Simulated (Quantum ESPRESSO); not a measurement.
# ZrC (Fm-3m) in Quantum ESPRESSO: notebook

The runs below take ZrC through phonons, with LDA, PBE, PBEsol, WC.

Program: Quantum ESPRESSO 7.5. These are calculated values, not measurements. Logs are shortened: lines on timing, memory, paths and dates and some standing lists are left out, and cuts for length are marked.

## Step 1: The crystal as given

It takes space group Fm-3m (No. 225, cubic). The conventional cell has a = 4.730 Å, b = 4.730 Å, c = 4.730 Å, α = 90.00°, β = 90.00°, γ = 90.00°. Zr (site symmetry m-3m) is surrounded by 6 C at 2.37 Å. C (site symmetry m-3m) is surrounded by 6 Zr at 2.37 Å.

## Step 2: Phonons, LDA

The input, pw.in:

```
&CONTROL
  calculation = 'scf'
  prefix = 'pwscf'
  outdir = './tmp'
  pseudo_dir = './pseudo'
  tprnfor = .true.
  tstress = .true.
  disk_io = 'low'
/
&SYSTEM
  ibrav = 0
  nat = 2
  ntyp = 2
  ecutwfc = 45
  ecutrho = 360
  nbnd = 14
  occupations = 'smearing'
  smearing = 'mv'
  degauss = 0.01469973
/
&ELECTRONS
  conv_thr = 4d-10
  electron_maxstep = 120
  mixing_beta = 0.5
/
ATOMIC_SPECIES
Zr    91.2240 zr_lda_v1.uspp.F.UPF
C     12.0110 c_lda_v1.2.uspp.F.UPF
CELL_PARAMETERS bohr
   0.0000000000    4.4692022847    4.4692022847
   4.4692022847    0.0000000000    4.4692022847
   4.4692022847    4.4692022847    0.0000000000
ATOMIC_POSITIONS bohr
Zr     4.4692022847    4.4692022847    4.4692022847
C      0.0000000000    0.0000000000    0.0000000000
K_POINTS automatic
10 10 10 0 0 0
```

The input, relax.in:

```
&CONTROL
  calculation = 'vc-relax'
  prefix = 'pwscf'
  outdir = './tmp'
  pseudo_dir = './pseudo'
  tprnfor = .true.
  tstress = .true.
  disk_io = 'low'
  nstep = 40
  forc_conv_thr = 0.0001
  etot_conv_thr = 1d-06
/
&SYSTEM
  ibrav = 0
  nat = 2
  ntyp = 2
  ecutwfc = 45
  ecutrho = 360
  nbnd = 14
  occupations = 'smearing'
  smearing = 'mv'
  degauss = 0.01469973
/
&ELECTRONS
  conv_thr = 4d-10
  electron_maxstep = 120
  mixing_beta = 0.5
/
&IONS
  ion_dynamics = 'bfgs'
/
&CELL
  cell_dynamics = 'bfgs'
  press = 0
  press_conv_thr = 0.2
/
ATOMIC_SPECIES
Zr    91.2240 zr_lda_v1.uspp.F.UPF
C     12.0110 c_lda_v1.2.uspp.F.UPF
CELL_PARAMETERS bohr
   0.0000000000    4.4692022847    4.4692022847
   4.4692022847    0.0000000000    4.4692022847
   4.4692022847    4.4692022847    0.0000000000
ATOMIC_POSITIONS bohr
Zr     4.4692022847    4.4692022847    4.4692022847
C      0.0000000000    0.0000000000    0.0000000000
K_POINTS automatic
10 10 10 0 0 0
```

The input, scf2.in:

```
&CONTROL
  calculation = 'scf'
  prefix = 'pwscf'
  outdir = './tmp'
  pseudo_dir = './pseudo'
  tprnfor = .true.
  tstress = .true.
  disk_io = 'low'
/
&SYSTEM
  ibrav = 0
  nat = 2
  ntyp = 2
  ecutwfc = 45
  ecutrho = 360
  nbnd = 14
  occupations = 'smearing'
  smearing = 'mv'
  degauss = 0.01469973
/
&ELECTRONS
  conv_thr = 1d-13
  electron_maxstep = 120
  mixing_beta = 0.5
  startingpot = 'file'
  startingwfc = 'file'
/
ATOMIC_SPECIES
Zr    91.2240 zr_lda_v1.uspp.F.UPF
C     12.0110 c_lda_v1.2.uspp.F.UPF
CELL_PARAMETERS bohr
   0.0000000000    4.3856826511    4.3856826511
   4.3856826511    0.0000000000    4.3856826511
   4.3856826511    4.3856826511    0.0000000000
ATOMIC_POSITIONS bohr
Zr     4.3856826511    4.3856826511    4.3856826511
C      0.0000000000    0.0000000000    0.0000000000
K_POINTS automatic
10 10 10 0 0 0
```

The input, ph.in:

```
phonons of ZrC
&INPUTPH
  prefix = 'pwscf'
  outdir = './tmp'
  tr2_ph = 1d-18
  fildyn = 'dyn'
  niter_ph = 90
  alpha_mix(1) = 0.4
/
0.0000000000 0.0000000000 0.0000000000
```

The input, dynmat.in:

```
&INPUT
  fildyn = 'dyn'
  asr = 'crystal'
  filout = 'dynmat.disp'
  fileig = 'dynmat.eig'
/
```

Potentials or basis: GBRV 1.5 LDA.

Run with:

```bash
OMP_NUM_THREADS=1 mpirun -n 4 pw.x -nk 4 -in pw.in > pw.out
OMP_NUM_THREADS=1 mpirun -n 4 pw.x -nk 4 -in relax.in > relax.out
OMP_NUM_THREADS=1 mpirun -n 4 pw.x -nk 4 -in scf2.in > scf2.out
OMP_NUM_THREADS=1 mpirun -n 4 ph.x -nk 4 -in ph.in > ph.out
OMP_NUM_THREADS=1 mpirun -n 1 dynmat.x -in dynmat.in > dynmat.out
```

pw.out:

```text
This program is part of the open-source Quantum ESPRESSO suite
     for quantum simulation of materials; please cite
[... 6 lines left out ...]
     using ibrav=0 with symmetry is DISCOURAGED, use correct ibrav instead

     K-points division:     npool     =       4
     Subspace diagonalization in iterative solution of the eigenvalue problem:
     a serial algorithm will be used

     G-vector sticks info
     --------------------
     sticks:   dense  smooth     PW     G-vecs:    dense   smooth      PW
     Sum        1003     499    163                20539     7391    1363

     Using Slab Decomposition

     bravais-lattice index     =            0
     lattice parameter (alat)  =       6.3204  a.u.
     unit-cell volume          =     178.5336 (a.u.)^3
     number of atoms/cell      =            2
     number of atomic types    =            2
     number of electrons       =        16.00
     number of Kohn-Sham states=           14
     kinetic-energy cutoff     =      45.0000  Ry
     charge density cutoff     =     360.0000  Ry
     scf convergence threshold =      4.0E-10
     mixing beta               =       0.5000
     number of iterations used =            8  plain     mixing
     Exchange-correlation= SLA  PZ   NOGX NOGC
                           (   1   1   0   0   0   0   0)

     celldm(1)=   6.320406  celldm(2)=   0.000000  celldm(3)=   0.000000
     celldm(4)=   0.000000  celldm(5)=   0.000000  celldm(6)=   0.000000

     crystal axes: (cart. coord. in units of alat)
               a(1) = (   0.000000   0.707107   0.707107 )
               a(2) = (   0.707107   0.000000   0.707107 )
               a(3) = (   0.707107   0.707107   0.000000 )

     reciprocal axes: (cart. coord. in units 2 pi/alat)
               b(1) = ( -0.707107  0.707107  0.707107 )
               b(2) = (  0.707107 -0.707107  0.707107 )
               b(3) = (  0.707107  0.707107 -0.707107 )

     PseudoPot. # 1 for Zr read from file:
     zr_lda_v1.uspp.F.UPF
     Pseudo is Ultrasoft + core correction, Zval = 12.0
     Generated by new atomic code, or converted to UPF format
     Using radial grid of  887 points,  6 beta functions with:
                l(1) =   0
                l(2) =   0
                l(3) =   1
                l(4) =   1
                l(5) =   2
                l(6) =   2
     Q(r) pseudized with  6 coefficients,  rinner =    1.200   1.200   1.200
                                                       1.200   1.200

     PseudoPot. # 2 for C  read from file:
     c_lda_v1.2.uspp.F.UPF
     Pseudo is Ultrasoft + core correction, Zval =  4.0
     Generated by new atomic code, or converted to UPF format
     Using radial grid of  721 points,  4 beta functions with:
                l(1) =   0
                l(2) =   0
                l(3) =   1
                l(4) =   1
     Q(r) pseudized with  8 coefficients,  rinner =    1.100   1.100   1.100

     atomic species   valence    mass     pseudopotential
     Zr               12.00    91.22400     Zr( 1.00)
     C                 4.00    12.01100     C ( 1.00)

     48 Sym. Ops., with inversion, found

   Cartesian axes

     site n.     atom                  positions (alat units)
         1        Zr     tau(   1) = (   0.7071068   0.7071068   0.7071068  )
         2        C      tau(   2) = (   0.0000000   0.0000000   0.0000000  )

     number of k points=    47  Marzari-Vanderbilt smearing, width (Ry)=  0.0147
                       cart. coord. in units 2pi/alat
        k(    1) = (   0.0000000   0.0000000   0.0000000), wk =   0.0020000
        k(    2) = (   0.0707107   0.0707107  -0.0707107), wk =   0.0160000
        k(    3) = (   0.1414214   0.1414214  -0.1414214), wk =   0.0160000
        k(    4) = (   0.2121320   0.2121320  -0.2121320), wk =   0.0160000
        k(    5) = (   0.2828427   0.2828427  -0.2828427), wk =   0.0160000
        k(    6) = (  -0.3535534  -0.3535534   0.3535534), wk =   0.0080000
[... 39 lines left out ...]
        k(   46) = (  -0.0707107  -0.3535534   0.6363961), wk =   0.0480000
        k(   47) = (  -0.7071068   0.2828427   0.0000000), wk =   0.0240000

     Dense  grid:    20539 G-vectors     FFT dimensions: (  40,  40,  40)

     Smooth grid:     7391 G-vectors     FFT dimensions: (  27,  27,  27)

     Initial potential from superposition of free atoms

     starting charge      15.9982, renormalised to      16.0000

     negative rho (up, down):  5.934E-02 0.000E+00
     Starting wfcs are   17 randomized atomic wfcs

     Self-consistent Calculation

     iteration #  1     ecut=    45.00 Ry     beta= 0.50
     Davidson diagonalization with overlap
     ethr =  1.00E-02,  avg # of iterations =  2.4

     negative rho (up, down):  6.064E-02 0.000E+00
[... 85 lines left out ...]
     iteration # 11     ecut=    45.00 Ry     beta= 0.50
     Davidson diagonalization with overlap
     ethr =  1.25E-11,  avg # of iterations =  2.0

     negative rho (up, down):  6.175E-02 0.000E+00

     End of self-consistent calculation

          k = 0.0000 0.0000 0.0000 (   941 PWs)   bands (ev):

   -33.6169 -11.3903 -11.3903 -11.3903   3.3042  15.3399  15.3399  15.3399
    15.4412  15.4412  15.4412  17.1546  17.1546  21.5661

          k = 0.0707 0.0707-0.0707 (   914 PWs)   bands (ev):
[... 141 lines left out ...]
   -33.4921 -12.0087 -11.7887 -11.6153   4.9302  11.7952  12.1931  13.2498
    15.3360  19.4075  19.7594  20.7912  21.9615  25.6471

          k =-0.7071 0.0000 0.0000 (   934 PWs)   bands (ev):

   -33.4911 -12.0863 -11.6603 -11.6603   4.5155  12.3485  12.6620  14.4571
    14.4571  18.7637  19.9079  19.9079  22.2461  24.4624

          k = 0.2828 0.1414 0.0000 (   913 PWs)   bands (ev):

   -33.5658 -11.7508 -11.5162 -11.4409   4.5060  11.4913  13.0660  13.1277
    15.5332  17.8515  18.0457  19.0186  21.3713  24.2006

          k = 0.3536 0.2121-0.0707 (   907 PWs)   bands (ev):
[... 51 lines left out ...]
   -33.4951 -11.9075 -11.8912 -11.5967   5.3068  11.1249  12.0825  12.4207
    16.8186  18.3890  19.7260  21.4469  22.1006  26.8923

          k =-0.7071 0.1414 0.0000 (   916 PWs)   bands (ev):

   -33.4910 -12.0469 -11.7023 -11.6674   4.7254  12.2630  12.3734  13.3591
    15.2143  19.5586  19.7164  19.9112  22.1416  25.1576

          k =-0.1414-0.4243 0.7071 (   910 PWs)   bands (ev):
[... 6 lines left out ...]
   -33.4939 -11.9313 -11.8391 -11.6366   5.2886  11.2943  12.0648  12.2858
    17.5796  17.6085  19.8494  21.5591  21.6407  26.8128

          k =-0.7071 0.2828 0.0000 (   912 PWs)   bands (ev):

   -33.4909 -11.9424 -11.8108 -11.6788   5.1174  12.0152  12.1082  12.1137
    16.7570  18.4080  19.9164  20.8715  21.6680  27.0701

     the Fermi energy is    14.4105 ev

!    total energy              =    -110.95800431 Ry
     estimated scf accuracy    <          5.6E-12 Ry
     smearing contrib. (-TS)   =       0.00001391 Ry
     internal energy E=F+TS    =    -110.95801822 Ry

     The total energy is F=E-TS. E is the sum of the following terms:
     one-electron contribution =      -8.54917215 Ry
     hartree contribution      =      12.66232931 Ry
     xc contribution           =     -21.29691373 Ry
     ewald contribution        =     -93.77426165 Ry

     convergence has been achieved in  11 iterations

     negative rho (up, down):  6.175E-02 0.000E+00

     Forces acting on atoms (cartesian axes, Ry/au):

     atom    1 type  1   force =    -0.00000000   -0.00000000    0.00000000
     atom    2 type  2   force =    -0.00000000   -0.00000000    0.00000000

     Total force =     0.000000     Total SCF correction =     0.000000

     Computing stress (Cartesian axis) and pressure

     negative rho (up, down):  6.175E-02 0.000E+00
          total   stress  (Ry/bohr**3)                   (kbar)     P=     -124.55
  -0.00084669  -0.00000000   0.00000000         -124.55       -0.00        0.00
  -0.00000000  -0.00084669   0.00000000           -0.00     -124.55        0.00
   0.00000000   0.00000000  -0.00084669            0.00        0.00     -124.55

=------------------------------------------------------------------------------=
   JOB DONE.
=------------------------------------------------------------------------------=
```

scf2.out:

```text
This program is part of the open-source Quantum ESPRESSO suite
     for quantum simulation of materials; please cite
[... 6 lines left out ...]
     using ibrav=0 with symmetry is DISCOURAGED, use correct ibrav instead

     K-points division:     npool     =       4
[... 431 lines left out ...]
  -0.00000187   0.00000000   0.00000000           -0.28        0.00        0.00
   0.00000000  -0.00000187   0.00000000            0.00       -0.28        0.00
   0.00000000   0.00000000  -0.00000187            0.00        0.00       -0.28

=------------------------------------------------------------------------------=
   JOB DONE.
=------------------------------------------------------------------------------=
```

It took 67 s on 4 MPI ranks of Arm Neoverse V1, shared host; peak memory 0.36 GiB.

Results:

```
Free energy                            : -1509.7190 eV
Relaxed volume                         : 12.50 Å³/atom
Relaxed cell                           : a = 3.282 Å, b = 3.282 Å, c = 3.282 Å, α = 60.00°, β = 60.00°, γ = 60.00°
Space group after relaxing (to 0.05 Å) : Fm-3m (No. 225)
Pressure after relaxing                : 0.0 GPa
Band gap on the k mesh                 : none (metal or under the smearing width)
Highest phonon frequency at Γ          : 459 cm⁻¹
```

Step by step:
```
step  energy change (eV)  largest force (eV/Å)  pressure (GPa)  volume (Å³)
   1              0.0000                0.0000          -12.46        26.46
   2             -0.0580                0.0000            1.90        24.81
   3             -0.0591                0.0000           -0.16        25.02
   4             -0.0591                0.0000            0.00        25.00
```

Final structure:
```xyz
2
Lattice="0.0000 2.3208 2.3208 2.3208 0.0000 2.3208 2.3208 2.3208 0.0000" Properties=species:S:1:pos:R:3 pbc="T T T"
Zr    2.3208    2.3208    2.3208
C     0.0000    0.0000    0.0000
```

Levels at points of the mesh, in eV from the Fermi level:
```csv
k point,band 5,band 6,band 7,band 8,band 9,band 10,band 11,band 12
"(0.00, 0.00, 0.00)",-11.30,0.94,0.94,0.94,1.05,1.05,1.05,2.91
"(0.00, 0.00, -0.50)",-7.95,-5.47,-3.07,-3.07,4.67,4.67,5.52,6.72
"(0.00, -0.50, -0.50)",-10.14,-1.97,-1.93,0.11,0.11,4.66,5.91,5.91
```

Phonon frequencies in cm⁻¹ (negative: imaginary):
| q point | frequencies |
| --- | --- |
| (0.000, 0.000, 0.000) | -9 -9 -9 459 459 459 |

Optical modes at Γ, degenerate ones joined:
```tsv
cm⁻¹	components	symmetry	active in
459	3	T1u	IR
```

## Step 3: Phonons, PBE

pw.in: that of step 2 with these lines changed.

```diff
@@ -26,4 +26,4 @@
 ATOMIC_SPECIES
-Zr    91.2240 zr_lda_v1.uspp.F.UPF
-C     12.0110 c_lda_v1.2.uspp.F.UPF
+Zr    91.2240 zr_pbe_v1.uspp.F.UPF
+C     12.0110 c_pbe_v1.2.uspp.F.UPF
 CELL_PARAMETERS bohr
```

relax.in: that of step 2 with these lines changed.

```diff
@@ -37,4 +37,4 @@
 ATOMIC_SPECIES
-Zr    91.2240 zr_lda_v1.uspp.F.UPF
-C     12.0110 c_lda_v1.2.uspp.F.UPF
+Zr    91.2240 zr_pbe_v1.uspp.F.UPF
+C     12.0110 c_pbe_v1.2.uspp.F.UPF
 CELL_PARAMETERS bohr
```

The input, scf2.in:

```
&CONTROL
  calculation = 'scf'
  prefix = 'pwscf'
  outdir = './tmp'
  pseudo_dir = './pseudo'
  tprnfor = .true.
  tstress = .true.
  disk_io = 'low'
/
&SYSTEM
  ibrav = 0
  nat = 2
  ntyp = 2
  ecutwfc = 45
  ecutrho = 360
  nbnd = 14
  occupations = 'smearing'
  smearing = 'mv'
  degauss = 0.01469973
/
&ELECTRONS
  conv_thr = 1d-13
  electron_maxstep = 120
  mixing_beta = 0.5
  startingpot = 'file'
  startingwfc = 'file'
/
ATOMIC_SPECIES
Zr    91.2240 zr_pbe_v1.uspp.F.UPF
C     12.0110 c_pbe_v1.2.uspp.F.UPF
CELL_PARAMETERS bohr
   0.0000000000    4.4481683181    4.4481683181
   4.4481683181    0.0000000000    4.4481683181
   4.4481683181    4.4481683181    0.0000000000
ATOMIC_POSITIONS bohr
Zr     4.4481683181    4.4481683181    4.4481683181
C      0.0000000000    0.0000000000    0.0000000000
K_POINTS automatic
10 10 10 0 0 0
```

ph.in is that of step 2.

dynmat.in is that of step 2.

Potentials or basis: GBRV 1.5 PBE.

Run with:

```bash
OMP_NUM_THREADS=1 mpirun -n 4 pw.x -nk 4 -in pw.in > pw.out
OMP_NUM_THREADS=1 mpirun -n 4 pw.x -nk 4 -in relax.in > relax.out
OMP_NUM_THREADS=1 mpirun -n 4 pw.x -nk 4 -in scf2.in > scf2.out
OMP_NUM_THREADS=1 mpirun -n 4 ph.x -nk 4 -in ph.in > ph.out
OMP_NUM_THREADS=1 mpirun -n 1 dynmat.x -in dynmat.in > dynmat.out
```

pw.out:

```text
This program is part of the open-source Quantum ESPRESSO suite
     for quantum simulation of materials; please cite
[... 6 lines left out ...]
     using ibrav=0 with symmetry is DISCOURAGED, use correct ibrav instead

     K-points division:     npool     =       4
     Subspace diagonalization in iterative solution of the eigenvalue problem:
     a serial algorithm will be used

     G-vector sticks info
     --------------------
     sticks:   dense  smooth     PW     G-vecs:    dense   smooth      PW
     Sum        1003     499    163                20539     7391    1363

     Using Slab Decomposition

     bravais-lattice index     =            0
     lattice parameter (alat)  =       6.3204  a.u.
     unit-cell volume          =     178.5336 (a.u.)^3
     number of atoms/cell      =            2
[... 375 lines left out ...]
    14.7293  19.0430  20.2205  20.2205  22.4524  24.8921

          k = 0.2828 0.1414 0.0000 (   913 PWs)   bands (ev):

   -33.4467 -11.5751 -11.3440 -11.2702   4.6383  11.7721  13.3510  13.4315
    15.8590  18.1646  18.3634  19.3088  21.6436  24.5091

          k = 0.3536 0.2121-0.0707 (   907 PWs)   bands (ev):
[... 71 lines left out ...]
   -33.3733 -11.7617 -11.6328 -11.5041   5.2275  12.3038  12.3831  12.3951
    17.0690  18.7280  20.2289  21.1459  21.9217  27.4980

     the Fermi energy is    14.7022 ev

!    total energy              =    -110.76946204 Ry
     estimated scf accuracy    <          7.0E-11 Ry
     smearing contrib. (-TS)   =       0.00000391 Ry
     internal energy E=F+TS    =    -110.76946594 Ry

     The total energy is F=E-TS. E is the sum of the following terms:
     one-electron contribution =      -8.24912991 Ry
     hartree contribution      =      12.66279193 Ry
     xc contribution           =     -21.40886632 Ry
     ewald contribution        =     -93.77426165 Ry

     convergence has been achieved in  11 iterations

     negative rho (up, down):  6.256E-02 0.000E+00

     Forces acting on atoms (cartesian axes, Ry/au):

     atom    1 type  1   force =    -0.00000000   -0.00000000    0.00000000
     atom    2 type  2   force =     0.00000000    0.00000000   -0.00000000

     Total force =     0.000000     Total SCF correction =     0.000000

     Computing stress (Cartesian axis) and pressure

     negative rho (up, down):  6.256E-02 0.000E+00
          total   stress  (Ry/bohr**3)                   (kbar)     P=      -30.53
  -0.00020753   0.00000000   0.00000000          -30.53        0.00        0.00
   0.00000000  -0.00020753   0.00000000            0.00      -30.53        0.00
   0.00000000   0.00000000  -0.00020753            0.00        0.00      -30.53

=------------------------------------------------------------------------------=
   JOB DONE.
=------------------------------------------------------------------------------=
```

relax.out:

```text
This program is part of the open-source Quantum ESPRESSO suite
     for quantum simulation of materials; please cite
[... 6 lines left out ...]
     using ibrav=0 with symmetry is DISCOURAGED, use correct ibrav instead

     K-points division:     npool     =       4
[... 2077 lines left out ...]
  -0.00000025  -0.00000000   0.00000000           -0.04       -0.00        0.00
  -0.00000000  -0.00000025  -0.00000000           -0.00       -0.04       -0.00
   0.00000000   0.00000000  -0.00000025            0.00        0.00       -0.04

=------------------------------------------------------------------------------=
   JOB DONE.
=------------------------------------------------------------------------------=
```

Wall time 68 s (4 MPI ranks of Arm Neoverse V1, shared host); peak memory 0.36 GiB.

What came out:

| Item | Value |
| --- | --- |
| Free energy | -1507.0987 eV |
| Relaxed volume | 13.04 Å³/atom |
| Relaxed cell | a = 3.329 Å, b = 3.329 Å, c = 3.329 Å, α = 60.00°, β = 60.00°, γ = 60.00° |
| Space group after relaxing (to 0.05 Å) | Fm-3m (No. 225) |
| Pressure after relaxing | 0.0 GPa |
| Band gap on the k mesh | none (metal or under the smearing width) |
| Highest phonon frequency at Γ | 420 cm⁻¹ |

Step by step:
| step | energy change (eV) | largest force (eV/Å) | pressure (GPa) | volume (Å³) |
| --- | --- | --- | --- | --- |
| 1 | 0.0000 | 0.0000 | -3.05 | 26.46 |
| 2 | -0.0035 | 0.0000 | 0.33 | 26.05 |
| 3 | -0.0036 | 0.0000 | -0.01 | 26.09 |
| 4 | -0.0036 | 0.0000 | 0.00 | 26.08 |

Final structure:
```
Zr C
1.0
     0.00000    2.35387    2.35387
     2.35387    0.00000    2.35387
     2.35387    2.35387    0.00000
Zr C
1 1
Direct
  0.50000 0.50000 0.50000
  0.00000 0.00000 0.00000
```

Phonon frequencies in cm⁻¹ (negative: imaginary):
```tsv
q point	frequencies
(0.000, 0.000, 0.000)	2 2 2 420 420 420
```

Optical modes at Γ, degenerate ones joined:
```csv
cm⁻¹,components,symmetry,active in
420,3,T1u,IR
```

(Continued in part 2 of 2.)
